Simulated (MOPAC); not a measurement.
**PM7 on GaN: a test of settings**

Aim: start from a run with usual settings and see what each changed setting does to the results.

The COD entry's cell or inner coordinates are ideal or old and differ from later refinements, so a difference from it is no clean test against experiment.

Program: MOPAC 23.2.5. Level of theory: PM7, atoms fixed, no spin polarisation. These are calculated values, not measurements.

### Step 1. The structure to begin with

It takes space group P6_3mc (No. 186, hexagonal). The conventional cell has a = 3.183 Å, b = 3.183 Å, c = 5.184 Å, α = 90.00°, β = 90.00°, γ = 120.00°. Around Ga (site symmetry 3m) lie 4 N at 1.95 Å. N (site symmetry 3m) is surrounded by 4 Ga at 1.95 Å.

Structure file:

```cif
data_structure
_symmetry_space_group_name_H-M 'P6_3mc'
_symmetry_Int_Tables_number 186
_cell_length_a 3.1831
_cell_length_b 3.1831
_cell_length_c 5.1836
_cell_angle_alpha 90.000
_cell_angle_beta 90.000
_cell_angle_gamma 120.000
_cell_volume 45.49
loop_
_atom_site_label
_atom_site_type_symbol
_atom_site_symmetry_multiplicity
_atom_site_Wyckoff_symbol
_atom_site_fract_x
_atom_site_fract_y
_atom_site_fract_z
_atom_site_occupancy
Ga1 Ga 2 b 0.33333 0.66667 0.99911 1
N1 N 2 b 0.33333 0.66667 0.37589 1
```

### Step 2. The reference run

The gap of PM6 and PM7 is a difference of Hartree-Fock-like orbital energies, with no screening; it often comes out too large, and it hangs on the parameters.

File run.mop:

```
PM7 1SCF GRADIENTS AUX(PRECISION=6) THREADS=1
crystal as a cluster of 3x3x2 conventional cells

Ga 0.000000 1 1.837792 1 10.362654 1
Ga 1.591575 1 0.918896 1 2.587216 1
N 0.000000 1 1.837792 1 1.948457 1
N 1.591575 1 0.918896 1 4.540270 1
Ga 0.000000 1 1.837792 1 5.179029 1
Ga 1.591575 1 0.918896 1 7.770841 1
N 0.000000 1 1.837792 1 7.132082 1
N 1.591575 1 0.918896 1 9.723895 1
Ga -1.591575 1 4.594481 1 10.362654 1
Ga 0.000000 1 3.675585 1 2.587216 1
N -1.591575 1 4.594481 1 1.948457 1
N 0.000000 1 3.675585 1 4.540270 1
Ga -1.591575 1 4.594481 1 5.179029 1
Ga 0.000000 1 3.675585 1 7.770841 1
N -1.591575 1 4.594481 1 7.132082 1
N 0.000000 1 3.675585 1 9.723895 1
Ga -3.183150 1 7.351169 1 10.362654 1
Ga -1.591575 1 6.432273 1 2.587216 1
N -3.183150 1 7.351169 1 1.948457 1
N -1.591575 1 6.432273 1 4.540270 1
Ga -3.183150 1 7.351169 1 5.179029 1
Ga -1.591575 1 6.432273 1 7.770841 1
N -3.183150 1 7.351169 1 7.132082 1
N -1.591575 1 6.432273 1 9.723895 1
Ga 3.183150 1 1.837792 1 10.362654 1
Ga 4.774724 1 0.918896 1 2.587216 1
N 3.183150 1 1.837792 1 1.948457 1
N 4.774724 1 0.918896 1 4.540270 1
Ga 3.183150 1 1.837792 1 5.179029 1
Ga 4.774724 1 0.918896 1 7.770841 1
N 3.183150 1 1.837792 1 7.132082 1
N 4.774724 1 0.918896 1 9.723895 1
Ga 1.591575 1 4.594481 1 10.362654 1
Ga 3.183150 1 3.675585 1 2.587216 1
N 1.591575 1 4.594481 1 1.948457 1
N 3.183150 1 3.675585 1 4.540270 1
Ga 1.591575 1 4.594481 1 5.179029 1
Ga 3.183150 1 3.675585 1 7.770841 1
N 1.591575 1 4.594481 1 7.132082 1
N 3.183150 1 3.675585 1 9.723895 1
Ga 0.000000 1 7.351169 1 10.362654 1
Ga 1.591575 1 6.432273 1 2.587216 1
N 0.000000 1 7.351169 1 1.948457 1
N 1.591575 1 6.432273 1 4.540270 1
Ga 0.000000 1 7.351169 1 5.179029 1
Ga 1.591575 1 6.432273 1 7.770841 1
N 0.000000 1 7.351169 1 7.132082 1
N 1.591575 1 6.432273 1 9.723895 1
Ga 6.366299 1 1.837792 1 10.362654 1
Ga 7.957874 1 0.918896 1 2.587216 1
N 6.366299 1 1.837792 1 1.948457 1
N 7.957874 1 0.918896 1 4.540270 1
Ga 6.366299 1 1.837792 1 5.179029 1
Ga 7.957874 1 0.918896 1 7.770841 1
N 6.366299 1 1.837792 1 7.132082 1
N 7.957874 1 0.918896 1 9.723895 1
Ga 4.774724 1 4.594481 1 10.362654 1
Ga 6.366299 1 3.675585 1 2.587216 1
N 4.774724 1 4.594481 1 1.948457 1
N 6.366299 1 3.675585 1 4.540270 1
Ga 4.774724 1 4.594481 1 5.179029 1
Ga 6.366299 1 3.675585 1 7.770841 1
N 4.774724 1 4.594481 1 7.132082 1
N 6.366299 1 3.675585 1 9.723895 1
Ga 3.183150 1 7.351169 1 10.362654 1
Ga 4.774724 1 6.432273 1 2.587216 1
N 3.183150 1 7.351169 1 1.948457 1
N 4.774724 1 6.432273 1 4.540270 1
Ga 3.183150 1 7.351169 1 5.179029 1
Ga 4.774724 1 6.432273 1 7.770841 1
N 3.183150 1 7.351169 1 7.132082 1
N 4.774724 1 6.432273 1 9.723895 1
Tv 9.549449 1 -0.000000 1 0.000000 1
Tv -4.774724 1 8.270065 1 0.000000 1
Tv 0.000000 1 0.000000 1 10.367251 1
```

Command:

```sh
$ mopac run.mop
```

Standard output:

```text
be used
 *  1SCF       - DO 1 SCF AND THEN STOP
 *  THREADS=1  - MULTI-THREADING NOT USED
 *  T=         - A TIME OF 172800.0 SECONDS REQUESTED
 *  DUMP=N     - RESTART FILE WRITTEN EVERY 7200.0 SECONDS REQUESTED
 *  AUX        - OUTPUT AUXILIARY INFORMATION
 *  GRADIENTS  - ALL GRADIENTS TO BE PRINTED
 *******************************************************************************
PM7 1SCF GRADIENTS AUX(PRECISION=6) THREADS=1
 crystal as a cluster of 3x3x2 conventional cells

   ATOM   CHEMICAL          X               Y               Z
  NUMBER   SYMBOL      (ANGSTROMS)     (ANGSTROMS)     (ANGSTROMS)

     1      Ga          0.00000000  *   1.83779200  *  10.36265400  *
     2      Ga          1.59157500  *   0.91889600  *   2.58721600  *
     3       N          0.00000000  *   1.83779200  *   1.94845700  *
[... 71 lines of this table left out ...]
    75      Tv          0.00000000  *   0.00000000  *  10.36725100  *

                   THE SYSTEM IS A SOLID

                UNIT CELL TRANSLATION VECTORS

              X                Y              Z
    T1 =     9.5494490     -0.0000000      0.0000000
    T2 =    -4.7747240      8.2700650      0.0000000
    T3 =     0.0000000      0.0000000     10.3672510

          CARTESIAN COORDINATES

    NO.       ATOM           X           Y           Z

     1        Ga          0.0000      1.8378     10.3627
     2        Ga          1.5916      0.9189      2.5872
     3         N          0.0000      1.8378      1.9485
[... 68 lines of this table left out ...]
    72         N          4.7747      6.4323      9.7239

 General Reference for PM7:
 "Optimization of Parameters for Semiempirical Methods VI: More Modifications to the
 NDDO Approximations and Re-optimization of Parameters", J. J. P. Stewart, J. Mol. Mod., 1:32, 19 (2013)

           Empirical Formula: N36 Ga36  =    72 atoms

      RHF CALCULATION, NO. OF DOUBLY OCCUPIED LEVELS = 144

                   THE SYSTEM IS A SOLID

                UNIT CELL TRANSLATION VECTORS

              X                Y              Z
    T1 =     9.5494490     -0.0000000      0.0000000
    T2 =    -4.7747240      8.2700650      0.0000000
    T3 =     0.0000000      0.0000000     10.3672510

 -------------------------------------------------------------------------------
 PM7 1SCF GRADIENTS AUX(PRECISION=6) THREADS=1
 crystal as a cluster of 3x3x2 conventional cells

     1SCF WAS SPECIFIED, SO BFGS WAS NOT USED
     SCF FIELD WAS ACHIEVED

                              PM7 CALCULATION
                                                       MOPAC v23.2.5 Linux

          FINAL HEAT OF FORMATION =      -1185.85039 KCAL/MOL =   -4961.59802 KJ/MOL
          H.o.F. per unit cell    =        -32.94029 KCAL, for 36 unit cells, unit cell = N1 Ga1

          GRADIENT NORM           =         42.67499          =       5.02930 PER ATOM
          IONIZATION POTENTIAL    =          8.872689 EV
          HOMO LUMO ENERGIES (EV) =         -8.873 -5.548
          NO. OF FILLED LEVELS    =        144
          MOLECULAR WEIGHT        =       3014.7012         POINT GROUP:  Cs

          VOLUME OF UNIT CELL     =        818.749 CUBIC ANGSTROMS

          DENSITY                 =          6.114 GRAMS/CC
                              A   =          9.549 ANGSTROMS
                              B   =          9.549 ANGSTROMS
                              C   =         10.367 ANGSTROMS
                            ALPHA =         90.000 DEGREES
                            BETA  =         90.000 DEGREES
                            GAMMA =        120.000 DEGREES

           Pressure required to constrain translation vectors
           Tv(  73)  Pressure:  -0.65 GPa
           Tv(  74)  Pressure:  -0.67 GPa
           Tv(  75)  Pressure:   3.31 GPa

           Stress tensor in GPa using Voigt notation (xx, yy, zz, yz, xz, xy):
                0.642     0.654    -2.965    -0.001    -0.002     0.001

          SCF CALCULATIONS        =          1

          WALL-CLOCK TIME         =     21.008 SECONDS
          COMPUTATION TIME        =     21.009 SECONDS

          LARGEST ATOMIC GRADIENTS

          Atom     Label                     Cartesian Gradients           Cartesian Coordinates       |Gradient|
                                           X          Y          Z        X          Y          Z

[... 6 lines left out ...]
       FINAL  POINT  AND  DERIVATIVES
[... 201 lines left out ...]
    200         67  N    CARTESIAN Y     7.351169      0.025807  KCAL/ANGSTROM
    201         67  N    CARTESIAN Z     1.948457     -1.825965  KCAL/ANGSTROM
    202         68  N    CARTESIAN X     4.774724     -0.024446  KCAL/ANGSTROM
    203         68  N    CARTESIAN Y     6.432273     -0.015452  KCAL/ANGSTROM
    204         68  N    CARTESIAN Z     4.540270     -1.830916  KCAL/ANGSTROM
    205         69 Ga    CARTESIAN X     3.183150      0.016921  KCAL/ANGSTROM
    206         69 Ga    CARTESIAN Y     7.351169     -0.048474  KCAL/ANGSTROM
    207         69 Ga    CARTESIAN Z     5.179029      1.811027  KCAL/ANGSTROM
    208         70 Ga    CARTESIAN X     4.774724     -0.019152  KCAL/ANGSTROM
    209         70 Ga    CARTESIAN Y     6.432273     -0.026744  KCAL/ANGSTROM
    210         70 Ga    CARTESIAN Z     7.770841      1.803464  KCAL/ANGSTROM
    211         71  N    CARTESIAN X     3.183150     -0.025063  KCAL/ANGSTROM
    212         71  N    CARTESIAN Y     7.351169      0.025701  KCAL/ANGSTROM
    213         71  N    CARTESIAN Z     7.132082     -1.831785  KCAL/ANGSTROM
    214         72  N    CARTESIAN X     4.774724      0.001077  KCAL/ANGSTROM
    215         72  N    CARTESIAN Y     6.432273     -0.006896  KCAL/ANGSTROM
    216         72  N    CARTESIAN Z     9.723895     -1.827462  KCAL/ANGSTROM
    217         73 Tv    CARTESIAN X     9.549449      8.012718  KCAL/ANGSTROM
    218         73 Tv    CARTESIAN Y    -0.000000      4.694482  KCAL/ANGSTROM
    219         73 Tv    CARTESIAN Z     0.000000      0.036087  KCAL/ANGSTROM
    220         74 Tv    CARTESIAN X    -4.774724      0.027226  KCAL/ANGSTROM
    221         74 Tv    CARTESIAN Y     8.270065      9.495279  KCAL/ANGSTROM
    222         74 Tv    CARTESIAN Z     0.000000      0.120559  KCAL/ANGSTROM
    223         75 Tv    CARTESIAN X     0.000000     -0.061158  KCAL/ANGSTROM
    224         75 Tv    CARTESIAN Y     0.000000      0.017736  KCAL/ANGSTROM
    225         75 Tv    CARTESIAN Z    10.367251    -37.634417  KCAL/ANGSTROM

   ATOM   CHEMICAL          X               Y               Z
  NUMBER   SYMBOL      (ANGSTROMS)     (ANGSTROMS)     (ANGSTROMS)

     1      Ga          0.00000000  *   1.83779200  *  10.36265400  *
     2      Ga          1.59157500  *   0.91889600  *   2.58721600  *
     3       N          0.00000000  *   1.83779200  *   1.94845700  *
[... 71 lines of this table left out ...]
    75      Tv          0.00000000  *   0.00000000  *  10.36725100  *

                             CARTESIAN COORDINATES

   1   Ga        0.000000000     1.837792000    10.362654000
   2   Ga        1.591575000     0.918896000     2.587216000
   3    N        0.000000000     1.837792000     1.948457000
[... 68 lines of this table left out ...]
  72    N        4.774724000     6.432273000     9.723895000

           Empirical Formula: N36 Ga36  =    72 atoms

                  EIGENVALUES
 -44.91958 -39.09650 -39.09649 -36.60715 -36.60573 -36.60437 -36.60364 -36.60139
 -36.60063 -33.21730 -33.21698 -33.21617 -33.21570 -33.21509 -33.21452 -33.21397
 -33.21300 -33.21223 -33.21211 -33.21196 -33.21111 -31.41843 -30.34939 -30.34933
[... 32 lines of this table left out ...]
   5.75210   5.75494   5.75700   5.80013   5.80028   5.80243   5.80257   5.89972

              NET ATOMIC CHARGES AND DIPOLE CONTRIBUTIONS

  ATOM NO.   TYPE          CHARGE      No. of ELECS.   s-Pop       p-Pop
    1         Ga           0.710545        2.2895     0.97551     1.31394
    2         Ga           0.710448        2.2896     0.97544     1.31412
    3          N          -0.710710        5.7107     1.69276     4.01795
[... 68 lines of this table left out ...]
   72          N          -0.710012        5.7100     1.69270     4.01732

          ATOMIC ORBITAL ELECTRON POPULATIONS

     Atom    s        px        py        pz
    1 Ga   0.97551   0.44503   0.44495   0.42397
    2 Ga   0.97544   0.44498   0.44505   0.42408
    3  N   1.69276   1.35710   1.35720   1.30365
[... 68 lines of this table left out ...]
   72  N   1.69270   1.35630   1.35625   1.30476

 **********************
 *                    *
 * JOB ENDED NORMALLY *
 *                    *
 **********************

 TOTAL JOB TIME:            21.04 SECONDS

 == MOPAC DONE ==
```

Run time: 21 s. Hardware: 1 thread of Arm Neoverse V2, shared host; peak memory 0.027 GiB.

Gap 3.32 eV. The 72 atoms of the cluster fold only a few k-points onto the zone centre, so gap and energy may not be converged in the cluster's size.

### Step 3. Change: method = PM6-ORG

Changes to run.mop since step 2:

```diff
@@ -1,2 +1,2 @@
-PM7 1SCF GRADIENTS AUX(PRECISION=6) THREADS=1
+PM6-ORG 1SCF GRADIENTS AUX(PRECISION=6) THREADS=1
 crystal as a cluster of 3x3x2 conventional cells
```

Command:

```sh
$ mopac run.mop
```

Standard output:

```text
[... start of the log left out ...]
    60         N          6.3663      3.6756      4.5403
    61        Ga          4.7747      4.5945      5.1790
    62        Ga          6.3663      3.6756      7.7708
    63         N          4.7747      4.5945      7.1321
    64         N          6.3663      3.6756      9.7239
    65        Ga          3.1831      7.3512     10.3627
    66        Ga          4.7747      6.4323      2.5872
    67         N          3.1831      7.3512      1.9485
    68         N          4.7747      6.4323      4.5403
    69        Ga          3.1831      7.3512      5.1790
    70        Ga          4.7747      6.4323      7.7708
    71         N          3.1831      7.3512      7.1321
    72         N          4.7747      6.4323      9.7239

          DATA ARE NOT AVAILABLE FOR ELEMENT NO. 31

          Parameters for some elements are missing

           Empirical Formula: N36 Ga36  =    72 atoms

 ******************************************************************************
 *                                                                            *
 *     Error and normal termination messages reported in this calculation     *
 *                                                                            *
 * Parameters for some elements are missing                                   *
 * JOB ENDED NORMALLY                                                         *
 *                                                                            *
 ******************************************************************************

 TOTAL JOB TIME:             0.00 SECONDS

 == MOPAC DONE ==
```

It took 0.04 s on 1 thread of Arm Neoverse V2, shared host; peak memory 0.012 GiB.

The program refused the job: «Parameters for some elements are missing».

### Step 4. Change: method = MNDOD

Changes to run.mop since step 3:

```diff
@@ -1,2 +1,2 @@
-PM6-ORG 1SCF GRADIENTS AUX(PRECISION=6) THREADS=1
+MNDOD 1SCF GRADIENTS AUX(PRECISION=6) THREADS=1
 crystal as a cluster of 3x3x2 conventional cells
```

Command:

```sh
$ mopac run.mop
```

Standard output:

```text
[... start of the log left out ...]
    64         N          6.3663      3.6756      9.7239
    65        Ga          3.1831      7.3512     10.3627
    66        Ga          4.7747      6.4323      2.5872
    67         N          3.1831      7.3512      1.9485
    68         N          4.7747      6.4323      4.5403
    69        Ga          3.1831      7.3512      5.1790
    70        Ga          4.7747      6.4323      7.7708
    71         N          3.1831      7.3512      7.1321
    72         N          4.7747      6.4323      9.7239

  N: (MNDO): M.J.S. DEWAR, W. THIEL, J. AM. CHEM. SOC., 99, 4899, (1977)
 DATA ARE NOT AVAILABLE FOR ELEMENT NO. 31

          SOME ELEMENTS HAVE BEEN SPECIFIED FOR WHICH
          NO PARAMETERS ARE AVAILABLE.  CALCULATION STOPPED.

          Parameters for some elements are missing

           Empirical Formula: N36 Ga36  =    72 atoms

 ******************************************************************************
 *                                                                            *
 *     Error and normal termination messages reported in this calculation     *
 *                                                                            *
 * Parameters for some elements are missing                                   *
 * JOB ENDED NORMALLY                                                         *
 *                                                                            *
 ******************************************************************************

 TOTAL JOB TIME:             0.01 SECONDS

 == MOPAC DONE ==
```

Wall time 0.04 s (1 thread of Arm Neoverse V2, shared host); peak memory 0.012 GiB.

The program refused the job: «Parameters for some elements are missing».

### Step 5. Change: method = MNDO

Changes to run.mop since step 4:

```diff
@@ -1,2 +1,2 @@
-MNDOD 1SCF GRADIENTS AUX(PRECISION=6) THREADS=1
+MNDO 1SCF GRADIENTS AUX(PRECISION=6) THREADS=1
 crystal as a cluster of 3x3x2 conventional cells
```

Command:

```sh
$ mopac run.mop
```

Standard output:

```text
be used
 *  1SCF       - DO 1 SCF AND THEN STOP
 *  THREADS=1  - MULTI-THREADING NOT USED
 *  T=         - A TIME OF 172800.0 SECONDS REQUESTED
 *  DUMP=N     - RESTART FILE WRITTEN EVERY 7200.0 SECONDS REQUESTED
 *  AUX        - OUTPUT AUXILIARY INFORMATION
 *  GRADIENTS  - ALL GRADIENTS TO BE PRINTED
 *******************************************************************************
MNDO 1SCF GRADIENTS AUX(PRECISION=6) THREADS=1
 crystal as a cluster of 3x3x2 conventional cells

   ATOM   CHEMICAL          X               Y               Z
  NUMBER   SYMBOL      (ANGSTROMS)     (ANGSTROMS)     (ANGSTROMS)

     1      Ga          0.00000000  *   1.83779200  *  10.36265400  *
     2      Ga          1.59157500  *   0.91889600  *   2.58721600  *
     3       N          0.00000000  *   1.83779200  *   1.94845700  *
[... 71 lines of this table left out ...]
    75      Tv          0.00000000  *   0.00000000  *  10.36725100  *

                   THE SYSTEM IS A SOLID

                UNIT CELL TRANSLATION VECTORS

              X                Y              Z
    T1 =     9.5494490     -0.0000000      0.0000000
    T2 =    -4.7747240      8.2700650      0.0000000
    T3 =     0.0000000      0.0000000     10.3672510

          CARTESIAN COORDINATES

    NO.       ATOM           X           Y           Z

     1        Ga          0.0000      1.8378     10.3627
     2        Ga          1.5916      0.9189      2.5872
     3         N          0.0000      1.8378      1.9485
[... 68 lines of this table left out ...]
    72         N          4.7747      6.4323      9.7239

  N: (MNDO): M.J.S. DEWAR, W. THIEL, J. AM. CHEM. SOC., 99, 4899, (1977)
 Ga: (MNDO): J. J. P. STEWART, J. MOL. MOD., 10, 155-164 (2004)

           Empirical Formula: N36 Ga36  =    72 atoms

      RHF CALCULATION, NO. OF DOUBLY OCCUPIED LEVELS = 144

                   THE SYSTEM IS A SOLID

                UNIT CELL TRANSLATION VECTORS

              X                Y              Z
    T1 =     9.5494490     -0.0000000      0.0000000
    T2 =    -4.7747240      8.2700650      0.0000000
    T3 =     0.0000000      0.0000000     10.3672510

 -------------------------------------------------------------------------------
 MNDO 1SCF GRADIENTS AUX(PRECISION=6) THREADS=1
 crystal as a cluster of 3x3x2 conventional cells

     1SCF WAS SPECIFIED, SO BFGS WAS NOT USED
     SCF FIELD WAS ACHIEVED

                              MNDO CALCULATION
                                                       MOPAC v23.2.5 Linux

          FINAL HEAT OF FORMATION =      -7197.75004 KCAL/MOL =  -30115.38617 KJ/MOL
          H.o.F. per unit cell    =       -199.93750 KCAL, for 36 unit cells, unit cell = N1 Ga1

[... 4 lines left out ...]
          MOLECULAR WEIGHT        =       3014.7012         POINT GROUP:  Cs
[... 35 lines left out ...]
       FINAL  POINT  AND  DERIVATIVES
[... 228 lines left out ...]
   ATOM   CHEMICAL          X               Y               Z
  NUMBER   SYMBOL      (ANGSTROMS)     (ANGSTROMS)     (ANGSTROMS)

     1      Ga          0.00000000  *   1.83779200  *  10.36265400  *
     2      Ga          1.59157500  *   0.91889600  *   2.58721600  *
     3       N          0.00000000  *   1.83779200  *   1.94845700  *
[... 71 lines of this table left out ...]
    75      Tv          0.00000000  *   0.00000000  *  10.36725100  *

                             CARTESIAN COORDINATES

   1   Ga        0.000000000     1.837792000    10.362654000
   2   Ga        1.591575000     0.918896000     2.587216000
   3    N        0.000000000     1.837792000     1.948457000
[... 68 lines of this table left out ...]
  72    N        4.774724000     6.432273000     9.723895000

           Empirical Formula: N36 Ga36  =    72 atoms

                  EIGENVALUES
-184.88032 -27.59475 -27.59334 -22.85856 -22.85551 -22.84429 -22.84219 -22.82649
 -22.82351 -22.72379 -22.70085 -22.69970 -22.67533 -22.67297 -22.49021 -22.48657
 -22.48610 -22.48375 -22.48089 -22.47921 -22.47772 -22.47525 -22.44320 -22.44136
[... 32 lines of this table left out ...]
   9.91395   9.91722   9.92718   9.92964   9.93820   9.94143  10.13742  10.14393

              NET ATOMIC CHARGES AND DIPOLE CONTRIBUTIONS

  ATOM NO.   TYPE          CHARGE      No. of ELECS.   s-Pop       p-Pop
    1         Ga           1.010797        1.9892     0.12900     1.86020
    2         Ga           1.000964        1.9990     0.12929     1.86975
    3          N          -1.010850        6.0109     1.70586     4.30499
[... 68 lines of this table left out ...]
   72          N          -1.001335        6.0013     1.70817     4.29316

          ATOMIC ORBITAL ELECTRON POPULATIONS

     Atom    s        px        py        pz
    1 Ga   0.12900   0.62918   0.62622   0.60480
    2 Ga   0.12929   0.63498   0.62723   0.60754
    3  N   1.70586   1.43647   1.41527   1.45325
[... 68 lines of this table left out ...]
   72  N   1.70817   1.41076   1.45763   1.42477

 **********************
 *                    *
 * JOB ENDED NORMALLY *
 *                    *
 **********************

 TOTAL JOB TIME:            26.21 SECONDS

 == MOPAC DONE ==
```

Wall time 26 s (1 thread of Arm Neoverse V2, shared host); peak memory 0.026 GiB.

Totals of another method or basis aren't compared here. The state is unphysical (a heat of formation of -100 kcal/mol an atom), so these numbers say nothing of the crystal.

[end of part 1 of 2]
